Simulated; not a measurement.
## ZnSiP2: distorted cells

The calculation used an electronic-structure code, DFT PBE, scalar-relativistic, plane waves, PAW.

Cutoff 420 eV; k points 8×8×8 on the computed 8-atom cell (Γ-centred); Gaussian smearing, width 0.02 eV; no spin polarisation.

Reference cell:

```yaml
crystal:
  lattice:
    - [-2.68670, 2.68670, 5.23003]
    - [2.68670, -2.68670, 5.23003]
    - [2.68670, 2.68670, -5.23003]
  atoms:
    - { symbol: Zn, position: [0.00000, 0.00000, 0.00000] }
    - { symbol: Zn, position: [0.75000, 0.25000, 0.50000] }
    - { symbol: Si, position: [0.50000, 0.50000, 0.00000] }
    - { symbol: Si, position: [0.25000, 0.75000, 0.50000] }
    - { symbol: P, position: [0.37500, 0.39230, 0.51730] }
    - { symbol: P, position: [0.87500, 0.85770, 0.48270] }
    - { symbol: P, position: [0.60770, 0.12500, 0.98270] }
    - { symbol: P, position: [0.14230, 0.62500, 0.01730] }
```

Each variant moves atoms of this cell by the vectors given, if any (Å), and then applies a symmetric strain (tensor components, Cartesian axes). The reference cell isn't relaxed at this level. Energies are per atom at zero smearing, counted from the reference cell. Pressure is positive in compression.

1. no strain; moves: P7 (0.000, 0.375, 0.000)
2. no strain; moves: Si3 (0.000, 0.375, 0.000)
3. strain (xx yy zz yz xz xy, %) 3.29 4.67 4.91 0.37 -0.14 -0.10; moves: Zn1 (-0.015, 0.006, -0.008); Zn2 (0.051, 0.002, 0.001); Si3 (-0.004, 0.015, 0.003); Si4 (-0.017, 0.002, 0.021); P5 (0.019, -0.032, 0.020); P6 (-0.022, 0.013, -0.024); P7 (-0.003, -0.005, -0.001); P8 (-0.009, 0.000, -0.011)
4. strain (xx yy zz yz xz xy, %) -1.16 -1.16 0.34 0.00 0.00 0.00; moves: P5 (0.212, 0.000, 0.000); P6 (-0.212, 0.000, 0.000); P7 (0.000, -0.212, 0.000); P8 (0.000, 0.212, 0.000)
5. no strain; moves: P6 (0.000, 0.000, 0.150)

The reference cell has pressure 2.20 GPa, largest force 0.054 eV/Å and gap 1.31 eV.

```
variant  ΔE (meV/atom) P (GPa) largest force (eV/Å) gap on mesh (eV) space group
      1          106.2     2.99                  4.44              0.77           C2
      2          123.4     4.07                  5.05              0.87           P1
      3              ?        ?                     ?                 ?            ?
      4          164.2     8.51                  2.81              1.73        I-42d
      5           17.5     2.47                  1.89              1.31           P1
```

Problem. Give the withheld rows.

Solution.
```csv
variant,ΔE (meV/atom),P (GPa),largest force (eV/Å),gap on mesh (eV),space group
3,50.5,-6.78,0.46,1.50,P1
```

Cost: 6 runs of about 3.9 core-minutes in all, on AMD EPYC 9R45 (Zen 5) (shared hosts).